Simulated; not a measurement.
# Bi (I4/mcm): notebook

Runs on Bi. Level: LDA. Tasks: single point, equation of state.

All numbers are computed with an electronic-structure code; they aren't measurements. Logs are shortened: lines on timing, memory, paths and dates and some standing lists are left out, and cuts for length are marked.

## (1) The structure

The structure is tetragonal, space group I4/mcm (No. 140). The conventional cell has a = 8.899 Å, b = 8.899 Å, c = 4.131 Å, α = 90.00°, β = 90.00°, γ = 90.00°. Bi (site symmetry m2m) is surrounded by 7 Bi at 3.31 to 3.67 Å.

This isn't the form of Bi at room conditions, which is rhombohedral.

## (2) Single point, LDA, 38.45 Å³/atom (volume scaled by 0.94)

File input.yaml:

```yaml
crystal:
  lattice:
    - [-4.3589113281, 4.3589113281, 2.0234644129]
    - [4.3589113281, -4.3589113281, 2.0234644129]
    - [4.3589113281, 4.3589113281, -2.0234644129]
  atoms:
    - { symbol: Bi, position: [0.1456555, 0.3543445, 0.5] }
    - { symbol: Bi, position: [0.8543445, 0.6456555, 0.5] }
    - { symbol: Bi, position: [0.6456555, 0.1456555, 0.791311] }
    - { symbol: Bi, position: [0.3543445, 0.8543445, 0.208689] }
hamiltonian:
  xc: lda
  pseudopotentials: { kind: paw }
kpoints:
  mp_grid: { grid: [7, 7, 7] }
scf:
  occupations: { method: fermi_dirac, width: 0.05 }
output:
  forces: true
  stress: true
  eigenvalues: true
  write_density: true
  write_potential: true
  elf: true
  volumetric_format: npy
```

Potentials or basis: built-in PAW.

On the command line:

```console
$ dft run input.yaml --threads 2 --pin off --max-ram 5632MiB --backend cpu --events-out ev --progress --plain --runs-dir out
```

Log:

```text
Warning: RAYON_NUM_THREADS=2 ignored (pool sized by the plan → 2); use --threads N
Engine: dft, x86_64-unknown-linux-gnu
Pseudopotentials: kind: paw
Pseudopotential: Bi, paw, valence charge 15, recommended cutoff 420 eV (normal), Bi.paw
Functional definition: SPW92
  exchange = slater_x
  correlation = pw_c
Crystal: 4 atoms, lattice volume = 153.784 Å³
Basis set: ecut = 420 eV, 3003 PW (Γ)
Bands: 36, of which v1, the nominal top of the filled ones, is band 30 counted from 1 (29 counted from 0)
Symmetry: 16 space group operations
Space group: I4/mcm (ITA 140), of the structure as read, at distance tolerance 5.4e-5 Å
k-points: 40 of 343
Non-local potential: Bi, projectors of the file, l = 0: 2, l = 1: 2, l = 2: 2, l = 3: 2
PAW form: soft (Blöchl's): semilocal exchange-correlation on the pseudo side does not see the compensation charge
PAW frozen core: Bi, regenerated for the run's functional, and the local potential with it (the file was generated under x = pbe(κ = 0.804, μ = 0.2195149727645171), c = pbe(β = 0.06672455060314922))
PAW one-centre angular grid: Bi, 590 points (default); XC on 64 Gauss nodes
Initial density: superposition of atomic densities (neutral atoms: chi_scale 0, normalization atom), corrected by the library's trained network
Initial wavefunctions: pseudopotential atomic-orbital guess
Functional: x = slater, c = lda
SCF iter   1: F=—  HF=-48342.523715 eV  |F-HF|=—  |Δ(HF+E_count)|=         —  Δρ=3.47e-3  dr2=9.41e-3  ethr=1.77e-3  ⟨swp⟩=7.0  Hψ=5904  notcnv=0
preconditioner: auto → LDOS  [metal: Δε(μ)=0.037 eV  Ē_g=19.291 eV  σ=0.050 eV  W_gap=0.18  n_scr=44 (ndim 8)  ℏωp=23.2 eV  f_vac=0.140  D(μ)=3.43/eV (n_scr^D=16)  β→1.0]
SCF iter   2: F=—  HF=-48342.524912 eV  |F-HF|=—  |Δ(HF+E_count)|=   1.20e-3  Δρ=1.13e-3  dr2=1.68e-3  ethr=1.57e-5  ⟨swp⟩=2.4  Hψ=3011  notcnv=0  defer=2
SCF iter   3: F=—  HF=-48342.524156 eV  |F-HF|=—  |Δ(HF+E_count)|=   7.56e-4  Δρ=4.06e-4  dr2=1.49e-4  ethr=2.80e-6  ⟨swp⟩=2.0  Hψ=2628  notcnv=0  defer=2
SCF iter   4: F=—  HF=-48342.524124 eV  |F-HF|=—  |Δ(HF+E_count)|=   3.19e-5  Δρ=8.70e-5  dr2=8.21e-6  ethr=2.48e-7  ⟨swp⟩=2.0  Hψ=2432  notcnv=0  defer=2
SCF iter   5: F=—  HF=-48342.523986 eV  |F-HF|=—  |Δ(HF+E_count)|=   1.38e-4  Δρ=1.99e-5  dr2=9.13e-7  ethr=1.37e-8  ⟨swp⟩=2.0  Hψ=2622  notcnv=0  defer=2
SCF iter   6: F=-48342.523986 eV  HF=-48342.523986 eV  |F-HF|=8.13e-9  |Δ(HF+E_count)|=   2.93e-7  Δρ=3.97e-6  dr2=2.75e-8  ethr=1.67e-10  ⟨swp⟩=11.0  Hψ=11975  notcnv=0
SCF 1 converged in 6 iterations: F = -48342.523986 eV  dr2 = 2.75e-8
SCF converged after 6 iterations
Free energy (F): -48342.523986 eV
Harris-Foulkes:  -48342.523986 eV  (|F-HF|=8.13e-9)
Internal energy: -48342.496276 eV  (E = F + TS)
E sigma→0 (E₀):  -48342.510131 eV
Entropy (-TS):   -0.027710 eV (-6.928 meV/atom)
Fermi energy:    8.350865 eV
--- Per-component energies (eV) ---
  E_band       = -523.304864
  E_kinetic    = 1214.497593
  E_local      = -7306.706720  (includes V_loc(G=0)·N_el)
  E_nonlocal   = 2253.746767
  E_hartree    = 2525.078706
  E_xc         = -602.746469
  E_vxc        = -579.486499  (∫ρ·V_xc dr)
  E_paw        = -41410.787121  (= ΣΔE_a)
  E_vpaw       = -1155.500496  (= ΣTr[D̂ρ^β])
  E_aug_tail   = -0.002084  (compensation charges beyond the density's cutoff)
  E_ewald      = -5015.557409
  E_core_change = -0.019539  (= ΣΔE_core)
  E_smearing   = -0.027710  (= −TS)
  E_closure    = -0.000000  (closes the sum)
  Σ components = -48342.523986   (vs F -48342.523986, Δ=0.00e0)
--- Forces (eV/Å), atoms counted from 1 ---
  atom   1  Bi    -0.03152677     0.03152677    -0.00000000
  atom   2  Bi     0.03152677    -0.03152677    -0.00000000
  atom   3  Bi     0.03152677     0.03152677    -0.00000000
  atom   4  Bi    -0.03152677    -0.03152677    -0.00000000
  max |Σ_I F_I| component: 2.08e-17 eV/Å
--- Stress (GPa, compression-positive) ---
       -0.532268       0.000000       0.000000
        0.000000      -0.532268       0.000000
        0.000000       0.000000      -0.324337
  P = ⅓ Tr σ = -0.4630 GPa (-4.630 kbar)
--- Band table (eV; the first three rows and the last of 40) ---
  k-point 0: bands = ["-14.5436", "-14.5436", "-14.5130", "-14.4905", "-14.4905", "-14.4890", "-14.4569", "-14.4551", "-14.4125", "-14.3789", "-14.3707", "-14.3707", "-14.3274", "-14.3247", "-14.3247", "-14.3163", "-14.3163", "-14.2774", "-14.2736", "-14.2023", "-5.1235", "-2.0907", "-1.6775", "-1.6775", "3.6859", "6.4688", "7.0613", "7.0613", "7.7225", "7.9706", "8.2927", "8.2927", "11.3726", "11.4414", "11.4414", "12.2271"]
  k-point 1: bands = ["-14.5521", "-14.5450", "-14.5102", "-14.5004", "-14.4882", "-14.4780", "-14.4582", "-14.4491", "-14.4182", "-14.3804", "-14.3675", "-14.3644", "-14.3318", "-14.3295", "-14.3175", "-14.3163", "-14.3130", "-14.2806", "-14.2701", "-14.2067", "-5.0684", "-2.4761", "-1.6710", "-1.3853", "3.8964", "6.0850", "6.9103", "7.3991", "7.5082", "8.0340", "8.2893", "8.7637", "11.0153", "11.4181", "11.9687", "12.3489"]
  k-point 2: bands = ["-14.5677", "-14.5477", "-14.5084", "-14.5045", "-14.4820", "-14.4675", "-14.4603", "-14.4397", "-14.4293", "-14.3842", "-14.3633", "-14.3515", "-14.3389", "-14.3338", "-14.3161", "-14.3110", "-14.2981", "-14.2889", "-14.2637", "-14.2196", "-4.9205", "-2.9955", "-1.6563", "-1.0981", "4.4528", "5.6544", "6.5868", "7.0524", "8.0781", "8.0871", "8.2818", "9.5334", "10.6716", "11.4452", "12.3526", "12.5794"]
  k-point 39: bands = ["-14.6358", "-14.5280", "-14.4868", "-14.4682", "-14.4624", "-14.4579", "-14.4513", "-14.4401", "-14.4306", "-14.3908", "-14.3879", "-14.3833", "-14.3475", "-14.3317", "-14.3109", "-14.3095", "-14.2993", "-14.2551", "-14.2514", "-14.2449", "-4.2423", "-3.3630", "-3.2439", "0.2173", "4.5502", "6.3478", "6.3760", "6.7504", "7.8704", "9.4839", "9.7534", "9.8333", "10.3484", "10.5518", "10.8505", "11.3314"]
```

Wall time 4.9 s (2 threads of Intel Xeon Platinum 8488C (Sapphire Rapids), shared host); peak memory 0.55 GiB.

What came out:

* Free energy: -48342.5240 eV
* Pressure: -0.5 GPa
* Largest force: 0.045 eV/Å
* Band gap on the k mesh: none (metal or under the smearing width)

Caveat: spin-orbit coupling is left out, which moves the levels of the heavy elements; the PAW data sets come from PBE, with cores solved anew for the run's functional, which leaves a small shift of forces and pressure.

## (3) Single point, LDA, 39.26 Å³/atom (volume scaled by 0.96)

Edit input.yaml of step 2 so:

```diff
@@ -2,5 +2,5 @@
   lattice:
-    - [-4.3589113281, 4.3589113281, 2.0234644129]
-    - [4.3589113281, -4.3589113281, 2.0234644129]
-    - [4.3589113281, 4.3589113281, -2.0234644129]
+    - [-4.3896088981, 4.3896088981, 2.0377146318]
+    - [4.3896088981, -4.3896088981, 2.0377146318]
+    - [4.3896088981, 4.3896088981, -2.0377146318]
   atoms:
@@ -21,5 +21 @@
   eigenvalues: true
-  write_density: true
-  write_potential: true
-  elf: true
-  volumetric_format: npy
```

Potentials or basis: built-in PAW.

On the command line:

```console
$ dft run input.yaml --threads 2 --pin off --max-ram 5632MiB --backend cpu --events-out ev --progress --plain --runs-dir out
```

Run time: 3.8 s. Hardware: 2 threads of Intel Xeon Platinum 8488C (Sapphire Rapids), shared host; peak memory 0.56 GiB.

The run converged. Its results:

| Item | Value |
| --- | --- |
| Free energy | -48342.5055 eV |
| Pressure | -1.3 GPa |
| Largest force | 0.029 eV/Å |
| Band gap on the k mesh | none (metal or under the smearing width) |

Caveat: spin-orbit coupling is left out, which moves the levels of the heavy elements; the PAW data sets come from PBE, with cores solved anew for the run's functional, which leaves a small shift of forces and pressure.

## (4) Single point, LDA, 40.08 Å³/atom (volume scaled by 0.98)

Edit input.yaml of step 3 so:

```diff
@@ -2,5 +2,5 @@
   lattice:
-    - [-4.3896088981, 4.3896088981, 2.0377146318]
-    - [4.3896088981, -4.3896088981, 2.0377146318]
-    - [4.3896088981, 4.3896088981, -2.0377146318]
+    - [-4.4198830196, 4.4198830196, 2.0517682803]
+    - [4.4198830196, -4.4198830196, 2.0517682803]
+    - [4.4198830196, 4.4198830196, -2.0517682803]
   atoms:
```

On the command line:

```console
$ dft run input.yaml --threads 2 --pin off --max-ram 5632MiB --backend cpu --events-out ev --progress --plain --runs-dir out
```

Wall time 3.7 s (2 threads of Intel Xeon Platinum 8488C (Sapphire Rapids), shared host); peak memory 0.55 GiB.

It converged, with:

```
Free energy            : -48342.4704 eV
Pressure               : -2.1 GPa
Largest force          : 0.096 eV/Å
Band gap on the k mesh : none (metal or under the smearing width)
```

Caveat: spin-orbit coupling is left out, which moves the levels of the heavy elements; the PAW data sets come from PBE, with cores solved anew for the run's functional, which leaves a small shift of forces and pressure.

## (5) Single point, LDA, 40.90 Å³/atom

Edit input.yaml of step 4 so:

```diff
@@ -2,5 +2,5 @@
   lattice:
-    - [-4.4198830196, 4.4198830196, 2.0517682803]
-    - [4.4198830196, -4.4198830196, 2.0517682803]
-    - [4.4198830196, 4.4198830196, -2.0517682803]
+    - [-4.449748, 4.449748, 2.065632]
+    - [4.449748, -4.449748, 2.065632]
+    - [4.449748, 4.449748, -2.065632]
   atoms:
```

On the command line:

```console
$ dft run input.yaml --threads 2 --pin off --max-ram 5632MiB --backend cpu --events-out ev --progress --plain --runs-dir out
```

It took 3.8 s on 2 threads of Intel Xeon Platinum 8488C (Sapphire Rapids), shared host; peak memory 0.56 GiB.

It converged, with:

| Quantity | Value |
| --- | --- |
| Free energy | -48342.4204 eV |
| Pressure | -2.8 GPa |
| Largest force | 0.158 eV/Å |
| Band gap on the k mesh | none (metal or under the smearing width) |

Caveat: spin-orbit coupling is left out, which moves the levels of the heavy elements; the PAW data sets come from PBE, with cores solved anew for the run's functional, which leaves a small shift of forces and pressure.

## (6) Single point, LDA, 41.72 Å³/atom (volume scaled by 1.02)

Edit input.yaml of step 5 so:

```diff
@@ -2,5 +2,5 @@
   lattice:
-    - [-4.449748, 4.449748, 2.065632]
-    - [4.449748, -4.449748, 2.065632]
-    - [4.449748, 4.449748, -2.065632]
+    - [-4.4792173886, 4.4792173886, 2.0793120808]
+    - [4.4792173886, -4.4792173886, 2.0793120808]
+    - [4.4792173886, 4.4792173886, -2.0793120808]
   atoms:
```

Potentials or basis: built-in PAW.

On the command line:

```console
$ dft run input.yaml --threads 2 --pin off --max-ram 5632MiB --backend cpu --events-out ev --progress --plain --runs-dir out
```

It took 3.7 s on 2 threads of Intel Xeon Platinum 8488C (Sapphire Rapids), shared host; peak memory 0.56 GiB.

Results (log left out):

| Property | Result |
| --- | --- |
| Free energy | -48342.3572 eV |
| Pressure | -3.4 GPa |
| Largest force | 0.213 eV/Å |
| Band gap on the k mesh | none (metal or under the smearing width) |

Caveat: spin-orbit coupling is left out, which moves the levels of the heavy elements; the PAW data sets come from PBE, with cores solved anew for the run's functional, which leaves a small shift of forces and pressure.

## (7) Single point, LDA, 42.54 Å³/atom (volume scaled by 1.04)

Edit input.yaml of step 6 so:

```diff
@@ -2,5 +2,5 @@
   lattice:
-    - [-4.4792173886, 4.4792173886, 2.0793120808]
-    - [4.4792173886, -4.4792173886, 2.0793120808]
-    - [4.4792173886, 4.4792173886, -2.0793120808]
+    - [-4.5083040308, 4.5083040308, 2.0928144856]
+    - [4.5083040308, -4.5083040308, 2.0928144856]
+    - [4.5083040308, 4.5083040308, -2.0928144856]
   atoms:
```

On the command line:

```console
$ dft run input.yaml --threads 2 --pin off --max-ram 5632MiB --backend cpu --events-out ev --progress --plain --runs-dir out
```

Wall time 3.8 s (2 threads of Intel Xeon Platinum 8488C (Sapphire Rapids), shared host); peak memory 0.54 GiB.

Results (log left out):

```yaml
Free_energy: -48342.2822 eV
Pressure: -3.9 GPa
Largest_force: 0.264 eV/Å
Band_gap_on_the_k_mesh: none (metal or under the smearing width)
```

Caveat: spin-orbit coupling is left out, which moves the levels of the heavy elements; the PAW data sets come from PBE, with cores solved anew for the run's functional, which leaves a small shift of forces and pressure.

## (8) Single point, LDA, 43.35 Å³/atom (volume scaled by 1.06)

Edit input.yaml of step 7 so:

```diff
@@ -2,5 +2,5 @@
   lattice:
-    - [-4.5083040308, 4.5083040308, 2.0928144856]
-    - [4.5083040308, -4.5083040308, 2.0928144856]
-    - [4.5083040308, 4.5083040308, -2.0928144856]
+    - [-4.5370201173, 4.5370201173, 2.1061448736]
+    - [4.5370201173, -4.5370201173, 2.1061448736]
+    - [4.5370201173, 4.5370201173, -2.1061448736]
   atoms:
@@ -21 +21,5 @@
   eigenvalues: true
+  write_density: true
+  write_potential: true
+  elf: true
+  volumetric_format: npy
```

On the command line:

```console
$ dft run input.yaml --threads 2 --pin off --max-ram 5632MiB --backend cpu --events-out ev --progress --plain --runs-dir out
```

Run time: 5.1 s. Hardware: 2 threads of Intel Xeon Platinum 8488C (Sapphire Rapids), shared host; peak memory 0.57 GiB.

The run converged. Its results:

| Item | Value |
| --- | --- |
| Free energy | -48342.1968 eV |
| Pressure | -4.4 GPa |
| Largest force | 0.309 eV/Å |
| Band gap on the k mesh | none (metal or under the smearing width) |

Caveat: spin-orbit coupling is left out, which moves the levels of the heavy elements; the PAW data sets come from PBE, with cores solved anew for the run's functional, which leaves a small shift of forces and pressure.

## (9) Equation of state, LDA

Potentials or basis: built-in PAW.

This step only gathers the single runs of the series.

Results:

- Equilibrium volume: 38.04 Å³/atom (rough: see the caveat)
- Bulk modulus at fixed shape and positions: 45 GPa (rough)

Energy against volume, from the lowest point:
```csv
volume (Å³/atom),energy (meV/atom)
38.446,0.00
39.264,4.61
40.082,13.40
40.900,25.90
41.718,41.70
42.536,60.44
43.354,81.79
```

Caveat: the minimum lies near or beyond the end of the volumes run; the cell was scaled at fixed shape and fractional positions, which overstates the stiffness of a crystal with free parameters, most of all of layers and chains; spin-orbit coupling is left out, which moves the levels of the heavy elements.
